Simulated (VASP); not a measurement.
Crystal: Ta3Sb.

```
Ta Sb
1.0
     5.26500    0.00000    0.00000
     0.00000    5.26500    0.00000
     0.00000    0.00000    5.26500
Ta Sb
6 2
Direct
  0.00000 0.50000 0.25000
  0.00000 0.50000 0.75000
  0.50000 0.25000 0.00000
  0.75000 0.00000 0.50000
  0.50000 0.75000 0.00000
  0.25000 0.00000 0.50000
  0.50000 0.50000 0.50000
  0.00000 0.00000 0.00000
```

| Item | Value |
| --- | --- |
| Program | VASP 6.6.1 |
| Task | relaxation of cell and atoms |
| Functional | RPBE |
| Potentials or basis | VASP PAW PBE potentials, release 64 (Ta_pv, Sb) |
| Cutoff | 600 eV |
| k mesh | 5 × 5 × 5 |
| Occupations | fermi-dirac, width 0.05 eV |
| Spin | no spin polarisation |

At the start: pressure 7.0 GPa; volume 18.24 Å³/atom.

Task: How do energy, volume and symmetry change on relaxing?

Result: Over 3 steps the energy falls by 14.3 meV/atom and the volume is 18.94 Å³/atom (+3.8 %); space group Pm-3n (No. 223, to 0.05 Å).

Step by step:
| step | energy change (eV) | largest force (eV/Å) | pressure (GPa) | volume (Å³) |
| --- | --- | --- | --- | --- |
| 1 | 0.0000 | 0.0000 | 7.02 | 145.95 |
| 2 | 0.3597 | 0.0000 | -11.68 | 163.49 |
| 3 | -0.1141 | 0.0000 | -0.16 | 151.49 |

Final structure:
```
Ta Sb
1.0
     5.33081    0.00000    0.00000
     0.00000    5.33081    0.00000
     0.00000    0.00000    5.33081
Ta Sb
6 2
Cartesian
  0.0000 2.6654 1.3327
  0.0000 2.6654 3.9981
  2.6654 1.3327 0.0000
  3.9981 0.0000 2.6654
  2.6654 3.9981 0.0000
  1.3327 0.0000 2.6654
  2.6654 2.6654 2.6654
  0.0000 0.0000 0.0000
```

Caveat: the PAW data sets were made with another functional, which shifts forces and pressure a little.

Run time: the RPBE cell relaxation behind this (8 atoms in its input) took 2.5 min of wall time on one MPI rank of Intel Xeon Platinum 8488C (Sapphire Rapids). The host was shared with other jobs.
